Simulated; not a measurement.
# CoH: the change of energy above lowest point with volume scale

Results calculated with an electronic-structure code, not measured. Free energy against uniform scaling of the volume at fixed shape and fractions; periodic cell, basis, potentials, k mesh and filling as listed.

The cell before it is scaled or strained (space group Fm-3m, No. 225):
```
cell vectors (Å)
   0.0000     1.8430     1.8430
   1.8430     0.0000     1.8430
   1.8430     1.8430     0.0000
atoms (fractions of the cell vectors)
Co  0.00000  0.00000  0.00000
H   0.50000  0.50000  0.50000
```

Settings of every row: functional PBE; dispersion none; potentials PAW; wave cutoff 571.44 eV; density cutoff 2285.8 eV; k mesh 11x11x11; k shift 0x0x0; occupations fermi dirac; smearing width 0.05 eV; spin collinear.

Limits: coarse k mesh, up to 40 meV an atom off; state may not be the lowest; the cell comes from a prototype or a list of computed structures and needn't be the stable phase; with one magnetic atom in the cell only parallel moments are possible.

```csv
row,volume scale,V (Å³/atom),energy above lowest point (meV/atom)
1,0.92,5.759,42.3
2,0.9467,5.926,20.2
3,0.9733,6.093,?
4,1,6.26,0.1
5,1.0267,6.427,0
6,1.0533,6.594,5.2
7,1.08,6.761,15
```

Question: what energy above lowest point should row 3 give?

Worked fit of energy above lowest point. Take u = (V_r/V)^(2/3) − 1 with V_r = 6.3435 Å³ an atom, which is twice the finite (Eulerian) strain; such expansions in the strain, on which the Birch-Murnaghan equation of state is built, carry the rest volume and the bulk modulus. The shown rows have u = 0.06657, 0.04643, 0.00887, -0.00868, -0.02549, -0.0416. Least squares give energy above lowest point = −0.66 + 6.7 × u + 9363 × u² + 3520 × u³ meV/atom; a parabola predicts inner rows, each left out in turn, worse (root mean square 0.18 against 0.059 meV/atom). All shown rows lie on it to the printed digit. The withheld row has u = 0.02722, so the fit gives −0.66 + 6.7 × (0.02722) + 9363 × (0.02722)² + 3520 × (0.02722)³ = 6.5 meV/atom.

The calculation gave 6.4 meV/atom. The fit lies 0.1 meV/atom (1.6 % of the value, 0.24 % of the column's range) above it, one unit of the last digit.

Cost: 7 timed runs behind this (inputs of 2 atoms) needed 1.1 to 1.2 s of wall time each (median 1.2 s), on one thread (processor not recorded). The program was a development build.
